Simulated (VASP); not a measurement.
# EuS (Fm-3m) in VASP: a series of runs

The runs below take EuS through single point, relaxation of cell and atoms, with PBE+D3(BJ)+U.

Program: VASP 6.6.1. These are calculated values, not measurements. Logs are shortened: lines on timing, memory, paths and dates and some standing lists are left out, and cuts for length are marked.

### 1 The cell of the first run

Symmetry: Fm-3m, No. 225, cubic system. The conventional cell has a = 5.914 Å, b = 5.914 Å, c = 5.914 Å, α = 90.00°, β = 90.00°, γ = 90.00°. Eu (site symmetry m-3m) has 6 S at 2.96 Å within 3.9 Å. S (site symmetry m-3m) has 6 Eu at 2.96 Å within 3.9 Å.

### 2 Single point, PBE+D3(BJ)+U, collinear spin, ferromagnetic start

INCAR

```
SYSTEM = EuS
  ALGO = Normal
  EDIFF = 1E-6
  ENCUT = 600
  GGA = PE
  GGA_COMPAT = .FALSE.
  ISIF = 2
  ISMEAR = 0
  ISPIN = 2
  IVDW = 12
  LASPH = .TRUE.
  LCHARG = .FALSE.
  LDAU = .TRUE.
  LDAUJ = 0 0
  LDAUL = 3 -1
  LDAUPRINT = 1
  LDAUTYPE = 2
  LDAUU = 6 0
  LMAXMIX = 6
  LORBIT = 11
  LREAL = .FALSE.
  LWAVE = .FALSE.
  MAGMOM = 7.55 0
  NBANDS = 22
  NELM = 200
  PREC = Accurate
  SIGMA = 0.02
```

KPOINTS

```
k-points
0
G
  12 12 12
  0 0 0
```

POSCAR

```
EuS
1.0
    0.0000000000      2.9571470770      2.9571470770
    2.9571470770      0.0000000000      2.9571470770
    2.9571470770      2.9571470770      0.0000000000
Eu S
1 1
Direct
    0.0000000000      0.0000000000      0.0000000000
    0.5000000000      0.5000000000      0.5000000000
```

Potentials or basis: VASP PAW PBE potentials, release 64 (Eu, S).

On the command line:

```
cat potpaw_PBE.64/Eu/POTCAR potpaw_PBE.64/S/POTCAR > POTCAR
mpirun -np 1 vasp_std > vasp.out
```

OUTCAR:

```text
SYSTEM = EuS
   EDIFF = 1E-6
   ENCUT = 600
   GGA = PE
   ISIF = 2
   ISMEAR = 0
   ISPIN = 2
   IVDW = 12
   LASPH = .TRUE.
   LORBIT = 11
   LREAL = .FALSE.
   NELM = 200
   PREC = Accurate
 IVDW          = 12

 ion  position               nearest neighbor table
   1  0.000  0.000  0.000-   2 2.96   2 2.96   2 2.96   2 2.96   2 2.96   2 2.96
   2  0.500  0.500  0.500-   1 2.96   1 2.96   1 2.96   1 2.96   1 2.96   1 2.96

  LATTYP: Found a face centered cubic cell.
 ALAT       =     5.9142941540

  Lattice vectors:

 A1 = (   0.0000000000,   2.9571470770,   2.9571470770)
 A2 = (   2.9571470770,   0.0000000000,   2.9571470770)
 A3 = (   2.9571470770,   2.9571470770,   0.0000000000)

Analysis of symmetry for initial positions (statically):
=====================================================================
 Subroutine PRICEL returns:
 Original cell was already a primitive cell.

 Routine SETGRP: Setting up the symmetry group for a
 face centered cubic supercell.

 Subroutine GETGRP returns: Found 48 space group operations
 (whereof 48 operations were pure point group operations)
 out of a pool of 48 trial point group operations.

The static configuration has the point symmetry O_h .

Analysis of symmetry for dynamics (positions and initial velocities):
=====================================================================
 Subroutine PRICEL returns:
 Original cell was already a primitive cell.

 Routine SETGRP: Setting up the symmetry group for a
 face centered cubic supercell.

 Subroutine GETGRP returns: Found 48 space group operations
 (whereof 48 operations were pure point group operations)
 out of a pool of 48 trial point group operations.

The dynamic configuration has the point symmetry O_h .

Analysis of structural, dynamic, and magnetic symmetry:
=====================================================================
 Subroutine PRICEL returns:
 Original cell was already a primitive cell.

 Routine SETGRP: Setting up the symmetry group for a
 face centered cubic supercell.

 Subroutine GETGRP returns: Found 48 space group operations
 (whereof 48 operations were pure point group operations)
 out of a pool of 48 trial point group operations.

The overall configuration has the point symmetry O_h .

 Subroutine INISYM returns: Found 48 space group operations
 (whereof 48 operations are pure point group operations),
 and found     1 'primitive' translations

----------------------------------------------------------------------------------------

                                     Primitive cell

  volume of cell :      51.7188

  direct lattice vectors                    reciprocal lattice vectors
     0.000000000  2.957147077  2.957147077    -0.169081884  0.169081884  0.169081884
     2.957147077  0.000000000  2.957147077     0.169081884 -0.169081884  0.169081884
     2.957147077  2.957147077  0.000000000     0.169081884  0.169081884 -0.169081884

  length of vectors
     4.182037502  4.182037502  4.182037502     0.292858414  0.292858414  0.292858414

  position of ions in fractional coordinates (direct lattice)
     0.000000000  0.000000000  0.000000000
     0.500000000  0.500000000  0.500000000

  ion indices of the primitive-cell ions
   primitive index   ion index
                 1           1
                 2           2

----------------------------------------------------------------------------------------

 KPOINTS: k-points

Automatic generation of k-mesh.
 Grid dimensions read from file:
 generate k-points for:   12   12   12

 Generating k-lattice:

[... 64 lines left out ...]
   NSW    =      0    number of steps for IOM
   IBRION =     -1    ionic relax: 0-MD 1-quasi-New 2-CG
   NFREE  =      0    steps in history (QN), initial steepest desc. (CG)
   ISIF   =      2    stress and relaxation
   ISYM   =      2    0-nonsym 1-usesym 2-fastsym
   POTIM  = 0.5000    time-step for ionic-motion
   TEBEG  =    0.0;   TEEND  =   0.0 temperature during run
   PSTRESS=    0.0 pullay stress
   NELECT =      23.0000    total number of electrons
   NUPDOWN=      -1.0000    fix difference up-down
   EMIN   =  10.00;   EMAX   =-10.00  energy-range for DOS
   EFERMI =   0.00;   METHOD = LEGACY
   ISMEAR =     0;   SIGMA  =   0.02  broadening in eV -4-tet -1-fermi 0-gaus
   EFERMI_NEDOS =   21; number of points for ismear=-14 and -15
   IALGO  =     38    algorithm
   IMIX   =      4    mixing-type and parameters
     AMIX     =   0.40;   BMIX     =  1.00
     AMIX_MAG =   1.60;   BMIX_MAG =  1.00
  volume/ion in A,a.u.               =      25.86       174.51
  Fermi-wavevector in a.u.,A,eV,Ry     =   1.249591  2.361384 21.245190  1.561477
  Thomas-Fermi vector in A             =   2.383624
   LORBIT       =     11    0 simple, 1 ext, 2 COOP (PROOUT), +10 PAW based schemes
 LDA+U is selected, type is set to LDAUTYPE =  2
   angular momentum for each species LDAUL =     3   -1
   U (eV)           for each species LDAUU =   6.0  0.0
   J (eV)           for each species LDAUJ =   0.0  0.0
   GGA     = PE    functional components
   LHFCALC =     F    Hartree Fock is set to
   AEXX    =    0.0000 exact exchange contribution
   IVDW    =    12    specifies the selected vdW correction
   LEPSILON=     F    determine dielectric tensor
   LRPA    =     F    only Hartree local field effects (RPA)
 spin polarized calculation
 Gauss-broadening in eV      SIGMA  =   0.02
  energy-cutoff  :      600.00
  volume of cell :       51.72
 maximum number of plane-waves:      1759
 NGX is ok and might be reduce to    36
   NGX = 17   NGY = 17   NGZ = 17

atom =   1  type =  1  l = 3

 onsite density matrix

spin component  1

  0.9740 -0.0000 -0.0011  0.0000  0.0000 -0.0000 -0.0000
 -0.0000  0.9749 -0.0000 -0.0000  0.0000 -0.0000  0.0000
 -0.0011 -0.0000  0.9745 -0.0000  0.0000  0.0000  0.0000
  0.0000 -0.0000 -0.0000  0.9731  0.0000  0.0000  0.0000
  0.0000  0.0000  0.0000  0.0000  0.9745  0.0000  0.0011
 -0.0000 -0.0000  0.0000  0.0000  0.0000  0.9754  0.0000
 -0.0000  0.0000  0.0000  0.0000  0.0011  0.0000  0.9740

spin component  2

  0.0019 -0.0000  0.0009  0.0000 -0.0000  0.0000  0.0000
 -0.0000  0.0000  0.0000  0.0000 -0.0000  0.0000 -0.0000
  0.0009  0.0000  0.0015  0.0000  0.0000 -0.0000 -0.0000
  0.0000  0.0000  0.0000  0.0027 -0.0000  0.0000 -0.0000
 -0.0000 -0.0000  0.0000 -0.0000  0.0015 -0.0000 -0.0009
  0.0000  0.0000 -0.0000  0.0000 -0.0000  0.0007  0.0000
  0.0000 -0.0000 -0.0000 -0.0000 -0.0009  0.0000  0.0019

 occupancies and eigenvectors

  o =  0.0000  v =  0.0000  0.0000  0.0000  0.0000  0.0000  0.0000  0.0000  0.0000  1.0000 -0.0000 -0.0000  0.0000 -0.0000  0.0000      0.0000  0.0000  0.0000  0.0000  0.0000  0.0000  0.0000  0.0000  0.0000  0.0000  0.0000  0.0000  0.0000  0.0000
  o =  0.0007  v =  0.0000  0.0000  0.0000  0.0000  0.0000  0.0000  0.0000  0.6124 -0.0000 -0.7906  0.0000 -0.0003 -0.0014 -0.0002      0.0000  0.0000  0.0000  0.0000  0.0000  0.0000  0.0000  0.0000  0.0000  0.0000  0.0000  0.0000  0.0000  0.0000
  o =  0.0007  v =  0.0000  0.0000  0.0000  0.0000  0.0000  0.0000  0.0000  0.0002 -0.0000 -0.0003  0.0000  0.7906 -0.0001  0.6124      0.0000  0.0000  0.0000  0.0000  0.0000  0.0000  0.0000  0.0000  0.0000  0.0000  0.0000  0.0000  0.0000  0.0000
  o =  0.0007  v =  0.0000  0.0000  0.0000  0.0000  0.0000  0.0000  0.0000  0.0008  0.0000 -0.0011 -0.0000  0.0001  1.0000  0.0001      0.0000  0.0000  0.0000  0.0000  0.0000  0.0000  0.0000  0.0000  0.0000  0.0000  0.0000  0.0000  0.0000  0.0000
  o =  0.0027  v =  0.0000  0.0000  0.0000  0.0000  0.0000  0.0000  0.0000 -0.7906 -0.0000 -0.6124  0.0000 -0.0001  0.0000  0.0001      0.0000  0.0000  0.0000  0.0000  0.0000  0.0000  0.0000  0.0000  0.0000  0.0000  0.0000  0.0000  0.0000  0.0000
  o =  0.0027  v =  0.0000  0.0000  0.0000  0.0000  0.0000  0.0000  0.0000  0.0001  0.0000  0.0001  0.0003 -0.6124  0.0000  0.7906      0.0000  0.0000  0.0000  0.0000  0.0000  0.0000  0.0000  0.0000  0.0000  0.0000  0.0000  0.0000  0.0000  0.0000
  o =  0.0027  v =  0.0000  0.0000  0.0000  0.0000  0.0000  0.0000  0.0000 -0.0000 -0.0000 -0.0000 -1.0000 -0.0002 -0.0000  0.0002      0.0000  0.0000  0.0000  0.0000  0.0000  0.0000  0.0000  0.0000  0.0000  0.0000  0.0000  0.0000  0.0000  0.0000
  o =  0.9731  v =  0.0000 -0.0000 -0.0000 -0.9996 -0.0163  0.0000  0.0211  0.0000  0.0000  0.0000  0.0000  0.0000  0.0000  0.0000      0.0000  0.0000  0.0000  0.0000  0.0000  0.0000  0.0000  0.0000  0.0000  0.0000  0.0000  0.0000  0.0000  0.0000
  o =  0.9731  v =  0.0000 -0.0000  0.0000 -0.0267  0.6122  0.0000 -0.7903  0.0000  0.0000  0.0000  0.0000  0.0000  0.0000  0.0000      0.0000  0.0000  0.0000  0.0000  0.0000  0.0000  0.0000  0.0000  0.0000  0.0000  0.0000  0.0000  0.0000  0.0000
  o =  0.9731  v = -0.7906 -0.0000 -0.6124  0.0000  0.0000 -0.0000 -0.0000  0.0000  0.0000  0.0000  0.0000  0.0000  0.0000  0.0000      0.0000  0.0000  0.0000  0.0000  0.0000  0.0000  0.0000  0.0000  0.0000  0.0000  0.0000  0.0000  0.0000  0.0000
  o =  0.9749  v =  0.0000  1.0000 -0.0000 -0.0000 -0.0000 -0.0000 -0.0000  0.0000  0.0000  0.0000  0.0000  0.0000  0.0000  0.0000      0.0000  0.0000  0.0000  0.0000  0.0000  0.0000  0.0000  0.0000  0.0000  0.0000  0.0000  0.0000  0.0000  0.0000
  o =  0.9754  v =  0.0000 -0.0000  0.0000 -0.0000  0.0347 -0.9990  0.0269  0.0000  0.0000  0.0000  0.0000  0.0000  0.0000  0.0000      0.0000  0.0000  0.0000  0.0000  0.0000  0.0000  0.0000  0.0000  0.0000  0.0000  0.0000  0.0000  0.0000  0.0000
  o =  0.9754  v =  0.0000  0.0000 -0.0000 -0.0000  0.7898  0.0439  0.6118  0.0000  0.0000  0.0000  0.0000  0.0000  0.0000  0.0000      0.0000  0.0000  0.0000  0.0000  0.0000  0.0000  0.0000  0.0000  0.0000  0.0000  0.0000  0.0000  0.0000  0.0000
  o =  0.9754  v =  0.6124 -0.0000 -0.7906  0.0000  0.0000 -0.0000 -0.0000  0.0000  0.0000  0.0000  0.0000  0.0000  0.0000  0.0000      0.0000  0.0000  0.0000  0.0000  0.0000  0.0000  0.0000  0.0000  0.0000  0.0000  0.0000  0.0000  0.0000  0.0000

 number of electron      23.0000000 magnetization       6.9999918

 Free energy of the ion-electron system (eV)
  ---------------------------------------------------
  ext. energy  EPLUGINS =         0.00000000
  ---------------------------------------------------
  free energy    TOTEN  =       -19.13092834 eV

  energy without entropy =      -19.13092834  energy(sigma->0) =      -19.13092834

 E-fermi :   3.5160     XC(G=0):  -9.6579

 val. band max:        3.4152938207   @ k =   0.0000   0.0000   0.0000
 cond. band min:       3.7191338388   @ k =   0.5000   0.5000   0.0000
 fundamental gap:      0.3038400181
 Fermi energy:         3.5159606623

 spin component 1

 k-point     1 :       0.0000    0.0000    0.0000
  band No.  band energies     occupation
      1     -36.2247      1.00000
      2     -15.1048      1.00000
      3     -15.1048      1.00000
      4     -15.1048      1.00000
      5      -9.0925      1.00000
      6       1.3676      1.00000
[... 1193 lines left out ...]
     21      13.5629      0.00000
     22      13.5969      0.00000

 [... further k-points ...]

------------------------ aborting loop because EDIFF is reached ----------------------------------------

 Edisp (eV)   -0.67426

 E8    (eV) :    -0.3184

  FORCE on cell =-STRESS in cart. coord.  units (eV):
  Direction    XX          YY          ZZ          XY          YZ          ZX
  --------------------------------------------------------------------------------------
  -------------------------------------------------------------------------------------
  Total       0.00386     0.00386     0.00386     0.00000     0.00000    -0.00000
  in kB       0.11967     0.11967     0.11967     0.00000     0.00000    -0.00000
  external pressure =        0.12 kB  Pullay stress =        0.00 kB

 VOLUME and BASIS-vectors are now :
 -----------------------------------------------------------------------------
  energy-cutoff  :      600.00
  volume of cell :       51.72
      direct lattice vectors                 reciprocal lattice vectors
     0.000000000  2.957147077  2.957147077    -0.169081884  0.169081884  0.169081884
     2.957147077  0.000000000  2.957147077     0.169081884 -0.169081884  0.169081884
     2.957147077  2.957147077  0.000000000     0.169081884  0.169081884 -0.169081884

 POSITION                                       TOTAL-FORCE (eV/Angst)
 -----------------------------------------------------------------------------------
      0.00000      0.00000      0.00000        -0.000000      0.000000     -0.000000
      2.95715      2.95715      2.95715         0.000000     -0.000000      0.000000
 -----------------------------------------------------------------------------------
    total drift:                                0.000000      0.000000      0.000000

  FREE ENERGIE OF THE ION-ELECTRON SYSTEM (eV)
  ---------------------------------------------------
  free  energy   TOTEN  =       -19.8051899396 eV

  energy  without entropy=      -19.8051899396  energy(sigma->0) =      -19.80518994

 total charge

# of ion       s       p       d       f       tot
--------------------------------------------------
    1        2.030   5.791   0.256   6.823  14.899
    2        1.317   2.458   0.000   0.000   3.775
--------------------------------------------------
tot          3.347   8.249   0.256   6.823  18.675

 magnetization (x)

# of ion       s       p       d       f       tot
--------------------------------------------------
    1       -0.016  -0.117   0.048   6.803   6.718
    2       -0.006  -0.058   0.000   0.000  -0.064
--------------------------------------------------
tot         -0.022  -0.175   0.048   6.803   6.654
```

It took 6.1 min on 1 thread of Intel Xeon Platinum 8259CL at 2.50GHz (Skylake/Cascade Lake), shared host; peak memory 0.37 GiB.

Results:

```
Free energy                                           : -19.8052 eV
Pressure                                              : 0.0 GPa
Band gap on the k mesh                                : 0.30 eV, indirect (least direct gap 0.58 eV)
Net moment                                            : 7.00 μB per cell
Site moments                                          : Eu +6.72; S -0.06 μB
Valence electrons inside the program's atomic spheres : Eu 14.90; S 3.77
Dispersion energy per atom                            : -0.337 eV
```

Eigenvalues of the final occupation matrices:
| site | spin | trace | eigenvalues |
| --- | --- | --- | --- |
| site 1 f | 1 | 6.82 | 0.97 0.97 0.97 0.97 0.98 0.98 0.98 |
| site 1 f | 2 | 0.01 | 0.00 0.00 0.00 0.00 0.00 0.00 0.00 |

Caveat: spin-orbit coupling is left out, which moves the levels of the heavy elements; a cell with one magnetic atom can't hold antiferromagnetic order, which such compounds often take.

[end of part 1 of 2]
